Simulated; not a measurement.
# Ti2Pd (I4/mmm): a series of runs

The runs below take Ti2Pd through single point, with PBE.

Everything below comes from runs of the program. Logs are shortened: lines on timing, memory, paths and dates and some standing lists are left out, and cuts for length are marked.

### 1 The structure

It takes space group I4/mmm (No. 139, tetragonal). Conventional cell: a = 3.090 Å, b = 3.090 Å, c = 10.054 Å, α = 90.00°, β = 90.00°, γ = 90.00°. Around Pd (site symmetry 4/mmm) lie 8 Ti at 2.71 Å and 4 Pd at 3.09 Å. Ti (site symmetry 4mm) has 4 Pd at 2.71 Å and 8 Ti at 2.84 to 3.09 Å as nearest neighbours.

### 2 Single point, PBE, 15.04 Å³/atom (volume scaled by 0.94)

Input file input.yaml:

```yaml
crystal:
  lattice:
    - [-1.513460538, 1.513460538, 4.9243793685]
    - [1.513460538, -1.513460538, 4.9243793685]
    - [1.513460538, 1.513460538, -4.9243793685]
  atoms:
    - { symbol: Pd, position: [0.0, 0.0, 0.0] }
    - { symbol: Ti, position: [0.66, 0.66, 0.0] }
    - { symbol: Ti, position: [0.34, 0.34, 0.0] }
kpoints:
  mp_grid: { grid: [12, 12, 12] }
scf:
  occupations: { method: fermi_dirac, width: 0.05 }
hamiltonian:
  xc: pbe
  pseudopotentials: { kind: all_electron, lapw: { basis_error: 0.001 } }
output:
  forces: true
  stress: true
  eigenvalues: true
```

Potentials or basis: all-electron LAPW, scalar-relativistic.

On the command line:

```bash
> dft run input.yaml --threads 2 --pin off --max-ram 6144MiB --backend cpu --events-out ev --progress --plain --runs-dir out
```

Standard output:

```text
Warning: RAYON_NUM_THREADS=2 ignored (pool sized by the plan → 2); use --threads N
LAPW: plane waves up to 8.466 Å⁻¹, error target 1.0e-3 eV per atom; small_component_spin mean_spin; Ti in spheres of 1.297 Å, 12 of its electrons in bands, Dirac shells []; Pd in spheres of 1.361 Å, 28 of its electrons in bands, Dirac shells [] (how accurate: hamiltonian.pseudopotentials.lapw.basis_error, Limitations)
Engine: dft, x86_64-unknown-linux-gnu
Pseudopotentials: kind: all_electron
Pseudopotential: Pd, LAPW, valence charge 28, lapw/all_electron/scalar/gaussian/Pd, Koelling and Harmon's equation, gaussian nucleus
Pseudopotential: Ti, LAPW, valence charge 12, lapw/all_electron/scalar/gaussian/Ti, Koelling and Harmon's equation, gaussian nucleus
Functional definition: PBE
  parameter kappa = 0.804
  parameter beta = 0.06672455060314922
  exchange = pbe_x(kappa = kappa, mu = beta*pi^2/3)
  correlation = pbe_c(beta = beta)
Crystal: 3 atoms, lattice volume = 45.118 Å³
Basis set: ecut = 273.074148499641 eV, 453 PW (Γ), FFT grids on a1+a3, a2+a3, a3, exchange–correlation at level 2
Bands: 32, of which v1, the nominal top of the filled ones, is band 26 counted from 1 (25 counted from 0)
Symmetry: 16 space group operations
Space group: I4/mmm (ITA 139), of the structure as read, at distance tolerance 3.6e-5 Å
k-points: 163 of 1728
Non-local potential: Pd, projectors of the file, none
Non-local potential: Ti, projectors of the file, none
Initial density: superposition of atomic densities (chi_scale 0.1, normalization cell, long waves kept (reshape's long-wave potential 0.01 eV rms))
Initial wavefunctions: plane waves of lowest kinetic energy (no species holds an atomic orbital)
Functional: x = pbe(κ = 0.804, μ = 0.2195149727645171), c = pbe(β = 0.06672455060314922)
SCF iter   1: F=—  HF=-183783.687935 eV  |F-HF|=—  |Δ(HF+E_count)|=         —  Δρ=2.02e-1  dr2=5.55e1  ethr=1.00e-1  ⟨swp⟩=2.1  Hψ=22590  notcnv=0
preconditioner: auto → Kerker (q_TF=auto, 2.794 Å⁻¹)  [metal: Δε(μ)=0.015 eV  Ē_g=3.962 eV  σ=0.050 eV  W_gap=0.07  n_scr=12 (ndim 8)  ℏωp=23.5 eV  f_vac=0.000  D(μ)=2.28/eV (n_scr^D=24)]
SCF iter   2: F=—  HF=-183801.815865 eV  |F-HF|=—  |Δ(HF+E_count)|=    1.81e1  Δρ=1.42e-1  dr2=2.12e1  ethr=1.00e-1  ⟨swp⟩=2.2  Hψ=16035  notcnv=0
SCF iter   3: F=—  HF=-183778.310530 eV  |F-HF|=—  |Δ(HF+E_count)|=    2.35e1  Δρ=6.86e-2  dr2=3.47e0  ethr=4.08e-2  ⟨swp⟩=2.0  Hψ=15974  notcnv=0
SCF iter   4: F=—  HF=-183775.525892 eV  |F-HF|=—  |Δ(HF+E_count)|=    2.78e0  Δρ=5.92e-2  dr2=4.73e0  ethr=6.67e-3  ⟨swp⟩=3.0  Hψ=16505  notcnv=0
SCF iter   5: F=—  HF=-183774.682149 eV  |F-HF|=—  |Δ(HF+E_count)|=   8.44e-1  Δρ=2.08e-2  dr2=6.07e-1  ethr=6.67e-3  ⟨swp⟩=2.0  Hψ=15974  notcnv=0
SCF iter   6: F=—  HF=-183774.549763 eV  |F-HF|=—  |Δ(HF+E_count)|=         —  Δρ=9.06e-3  dr2=1.08e-1  ethr=1.17e-3  ⟨swp⟩=2.0  Hψ=16742  notcnv=0
the basis was enlarged: its passes take 50.9 KiB over the memory plan, 2 of 2 planned eigensolver slots
SCF iter   7: F=—  HF=-183774.534742 eV  |F-HF|=—  |Δ(HF+E_count)|=   1.50e-2  Δρ=5.94e-3  dr2=3.94e-2  ethr=2.07e-4  ⟨swp⟩=2.0  Hψ=15931  notcnv=0
iter 8 solved again at ethr=3.91e-6 eV; its pass at ethr=7.58e-5 eV (dr2=2.03e-3 eV) is discarded
SCF iter   8: F=—  HF=-183774.522856 eV  |F-HF|=—  |Δ(HF+E_count)|=   1.19e-2  Δρ=1.53e-3  dr2=2.03e-3  ethr=3.91e-6  ⟨swp⟩=2.0  Hψ=26580  notcnv=0
SCF iter   9: F=—  HF=-183774.522444 eV  |F-HF|=—  |Δ(HF+E_count)|=   4.13e-4  Δρ=5.94e-4  dr2=3.27e-4  ethr=3.90e-6  ⟨swp⟩=2.0  Hψ=15888  notcnv=0
SCF iter  10: F=—  HF=-183774.522399 eV  |F-HF|=—  |Δ(HF+E_count)|=   4.51e-5  Δρ=3.12e-4  dr2=1.03e-4  ethr=6.28e-7  ⟨swp⟩=2.0  Hψ=15887  notcnv=0
SCF iter  11: F=—  HF=-183774.522367 eV  |F-HF|=—  |Δ(HF+E_count)|=   3.16e-5  Δρ=5.32e-5  dr2=2.77e-6  ethr=1.98e-7  ⟨swp⟩=2.0  Hψ=15887  notcnv=0
SCF iter  12: F=-183774.522368 eV  HF=-183774.522368 eV  |F-HF|=4.77e-8  |Δ(HF+E_count)|=   7.34e-7  Δρ=9.50e-6  dr2=5.44e-8  ethr=5.32e-9  ⟨swp⟩=2.0  Hψ=15886  notcnv=0
SCF 1 converged in 12 iterations: F = -183774.522368 eV  dr2 = 5.44e-8
SCF converged after 12 iterations
Free energy (F): -183774.522368 eV
Harris-Foulkes:  -183774.522368 eV  (|F-HF|=4.77e-8)
Internal energy: -183774.505734 eV  (E = F + TS)
E sigma→0 (E₀):  -183774.514051 eV
Entropy (-TS):   -0.016634 eV (-5.545 meV/atom)
Fermi energy:    18.335794 eV
--- Per-component energies (eV) ---
  E_band       = -3464.617523
  E_kinetic    = 190224.451216
  E_xc         = -6221.213415
  E_electrostatic = -367777.743535  (all electrons and nuclei)
  E_smearing   = -0.016634  (= −TS)
  E_closure    = 0.000000  (closes the sum)
  E_atoms      = -183756.204185  (free atoms, spherical and without spin; not in F)
  Σ components = -183774.522368   (vs F -183774.522368, Δ=0.00e0)
  Basis errors (estimates in eV, not in F): energy 2.2e-4 per atom: plane waves 1.6e-4 (8.7e-5 summed), levels above the bands 2.8e-24, relativity 2.9e-8, radial functions 5.3e-5, core shells 5.9e-7; eigenvalues (radial functions only) 1.1e-6; not estimated: angular momenta, meshes, grids; target (lapw.basis_error) 1.0e-3; muffin-tin radii Ti 1.297 Å, Pd 1.361 Å
--- Forces (eV/Å), atoms counted from 1 ---
  atom   1  Pd    -0.00000000     0.00000000     0.00000000
  atom   2  Ti     0.00000000     0.00000000     0.95733325
  atom   3  Ti     0.00000000     0.00000000    -0.95733325
  max |Σ_I F_I| component: 2.22e-16 eV/Å
--- Stress (GPa, compression-positive) ---
       14.140539       0.000000       0.000000
        0.000000      14.140539       0.000000
        0.000000       0.000000      11.934653
  P = ⅓ Tr σ = 13.4052 GPa (134.052 kbar)
--- Band table (eV; the first three rows and the last of 163) ---
  k-point 0: bands = ["-307.4616", "-307.4586", "-307.4422", "-307.4422", "-307.4378", "-67.1754", "-38.5417", "-38.4021", "-32.8888", "-32.8699", "-32.8699", "-15.0067", "-14.7174", "-14.7174", "-14.5587", "-14.4968", "-14.4968", "11.0372", "12.9464", "13.1766", "14.8510", "14.8510", "15.2556", "15.5691", "16.7058", "19.3239", "19.4757", "19.6209", "19.6209", "20.2588", "20.2588", "20.5090"]
  k-point 1: bands = ["-307.4616", "-307.4586", "-307.4422", "-307.4422", "-307.4378", "-67.1747", "-38.5342", "-38.4027", "-32.8886", "-32.8748", "-32.8742", "-14.9999", "-14.7407", "-14.7368", "-14.5399", "-14.5243", "-14.5078", "11.3188", "13.0677", "13.3096", "14.6366", "14.7081", "15.1081", "15.9444", "16.8869", "18.8650", "19.3457", "19.4601", "19.6134", "19.7934", "20.3245", "20.5124"]
  k-point 2: bands = ["-307.4616", "-307.4586", "-307.4422", "-307.4422", "-307.4378", "-67.1729", "-38.5133", "-38.4045", "-32.8879", "-32.8878", "-32.8863", "-14.9859", "-14.7894", "-14.7795", "-14.5932", "-14.5377", "-14.5135", "12.0965", "13.4283", "13.6608", "14.3013", "14.4163", "14.7151", "16.6283", "17.2274", "18.0766", "19.1304", "19.3973", "19.6903", "19.6913", "20.1053", "20.5047"]
  k-point 162: bands = ["-307.4616", "-307.4586", "-307.4422", "-307.4422", "-307.4378", "-67.1754", "-38.5373", "-38.4070", "-32.8881", "-32.8700", "-32.8700", "-14.9089", "-14.7197", "-14.7197", "-14.6623", "-14.4942", "-14.4942", "12.0504", "12.8206", "13.3739", "13.5046", "14.8088", "14.8088", "15.2798", "17.5003", "18.7172", "18.7318", "18.9170", "18.9170", "20.1924", "21.0931", "21.5661"]
```

It took 13 s on 2 threads of AMD EPYC 9R45 (Zen 5), shared host; peak memory 0.87 GiB.

Results:

```yaml
Free_energy: -183774.5224 eV
Pressure: 13.4 GPa
Largest_force: 0.957 eV/Å
Band_gap_on_the_k_mesh: none (metal or under the smearing width)
```

### 3 Single point, PBE, 15.36 Å³/atom (volume scaled by 0.96)

Changes to input.yaml since step 2:

```diff
@@ -2,5 +2,5 @@
   lattice:
-    - [-1.513460538, 1.513460538, 4.9243793685]
-    - [1.513460538, -1.513460538, 4.9243793685]
-    - [1.513460538, 1.513460538, -4.9243793685]
+    - [-1.5241190619, 1.5241190619, 4.9590592391]
+    - [1.5241190619, -1.5241190619, 4.9590592391]
+    - [1.5241190619, 1.5241190619, -4.9590592391]
   atoms:
```

Potentials or basis: all-electron LAPW, scalar-relativistic.

On the command line:

```bash
> dft run input.yaml --threads 2 --pin off --max-ram 6144MiB --backend cpu --events-out ev --progress --plain --runs-dir out
```

Run time: 14 s. Hardware: 2 threads of AMD EPYC 9R45 (Zen 5), shared host; peak memory 0.87 GiB.

The run converged. Its results:

```yaml
Free_energy: -183774.5905 eV
Pressure: 9.4 GPa
Largest_force: 0.874 eV/Å
Band_gap_on_the_k_mesh: none (metal or under the smearing width)
```

### 4 Single point, PBE, 15.68 Å³/atom (volume scaled by 0.98)

Changes to input.yaml since step 3:

```diff
@@ -2,5 +2,5 @@
   lattice:
-    - [-1.5241190619, 1.5241190619, 4.9590592391]
-    - [1.5241190619, -1.5241190619, 4.9590592391]
-    - [1.5241190619, 1.5241190619, -4.9590592391]
+    - [-1.53463056, 1.53463056, 4.9932607284]
+    - [1.53463056, -1.53463056, 4.9932607284]
+    - [1.53463056, 1.53463056, -4.9932607284]
   atoms:
```

On the command line:

```bash
> dft run input.yaml --threads 2 --pin off --max-ram 6144MiB --backend cpu --events-out ev --progress --plain --runs-dir out
```

It took 14 s on 2 threads of AMD EPYC 9R45 (Zen 5), shared host; peak memory 0.86 GiB.

The run converged. Its results:

* Free energy: -183774.6359 eV
* Pressure: 5.8 GPa
* Largest force: 0.799 eV/Å
* Band gap on the k mesh: none (metal or under the smearing width)

### 5 Single point, PBE, 16.00 Å³/atom

Changes to input.yaml since step 4:

```diff
@@ -2,5 +2,5 @@
   lattice:
-    - [-1.53463056, 1.53463056, 4.9932607284]
-    - [1.53463056, -1.53463056, 4.9932607284]
-    - [1.53463056, 1.53463056, -4.9932607284]
+    - [-1.545, 1.545, 5.027]
+    - [1.545, -1.545, 5.027]
+    - [1.545, 1.545, -5.027]
   atoms:
```

On the command line:

```bash
> dft run input.yaml --threads 2 --pin off --max-ram 6144MiB --backend cpu --events-out ev --progress --plain --runs-dir out
```

Wall time 14 s (2 threads of AMD EPYC 9R45 (Zen 5), shared host); peak memory 0.86 GiB.

The run converged. Its results:

```
Free energy            : -183774.6609 eV
Pressure               : 2.6 GPa
Largest force          : 0.731 eV/Å
Band gap on the k mesh : none (metal or under the smearing width)
```

### 6 Single point, PBE, 16.32 Å³/atom (volume scaled by 1.02)

Changes to input.yaml since step 5:

```diff
@@ -2,5 +2,5 @@
   lattice:
-    - [-1.545, 1.545, 5.027]
-    - [1.545, -1.545, 5.027]
-    - [1.545, 1.545, -5.027]
+    - [-1.5552320863, 1.5552320863, 5.060292361]
+    - [1.5552320863, -1.5552320863, 5.060292361]
+    - [1.5552320863, 1.5552320863, -5.060292361]
   atoms:
```

Potentials or basis: all-electron LAPW, scalar-relativistic.

On the command line:

```bash
> dft run input.yaml --threads 2 --pin off --max-ram 6144MiB --backend cpu --events-out ev --progress --plain --runs-dir out
```

Wall time 15 s (2 threads of AMD EPYC 9R45 (Zen 5), shared host); peak memory 0.86 GiB.

It converged, with:

```
Free energy            : -183774.6674 eV
Pressure               : -0.3 GPa
Largest force          : 0.671 eV/Å
Band gap on the k mesh : none (metal or under the smearing width)
```

### 7 Single point, PBE, 16.64 Å³/atom (volume scaled by 1.04)

Changes to input.yaml since step 6:

```diff
@@ -2,5 +2,5 @@
   lattice:
-    - [-1.5552320863, 1.5552320863, 5.060292361]
-    - [1.5552320863, -1.5552320863, 5.060292361]
-    - [1.5552320863, 1.5552320863, -5.060292361]
+    - [-1.5653312789, 1.5653312789, 5.093152323]
+    - [1.5653312789, -1.5653312789, 5.093152323]
+    - [1.5653312789, 1.5653312789, -5.093152323]
   atoms:
```

On the command line:

```bash
> dft run input.yaml --threads 2 --pin off --max-ram 6144MiB --backend cpu --events-out ev --progress --plain --runs-dir out
```

It took 15 s on 2 threads of AMD EPYC 9R45 (Zen 5), shared host; peak memory 0.87 GiB.

It converged, with:

```yaml
Free_energy: -183774.6574 eV
Pressure: -3.0 GPa
Largest_force: 0.616 eV/Å
Band_gap_on_the_k_mesh: none (metal or under the smearing width)
```

### 8 Single point, PBE, 16.96 Å³/atom (volume scaled by 1.06)

Changes to input.yaml since step 7:

```diff
@@ -2,5 +2,5 @@
   lattice:
-    - [-1.5653312789, 1.5653312789, 5.093152323]
-    - [1.5653312789, -1.5653312789, 5.093152323]
-    - [1.5653312789, 1.5653312789, -5.093152323]
+    - [-1.5753018106, 1.5753018106, 5.1255936583]
+    - [1.5753018106, -1.5753018106, 5.1255936583]
+    - [1.5753018106, 1.5753018106, -5.1255936583]
   atoms:
```

On the command line:

```bash
> dft run input.yaml --threads 2 --pin off --max-ram 6144MiB --backend cpu --events-out ev --progress --plain --runs-dir out
```

Wall time 14 s (2 threads of AMD EPYC 9R45 (Zen 5), shared host); peak memory 0.87 GiB.

The run converged. Its results:

```
Free energy            : -183774.6324 eV
Pressure               : -5.3 GPa
Largest force          : 0.566 eV/Å
Band gap on the k mesh : none (metal or under the smearing width)
```
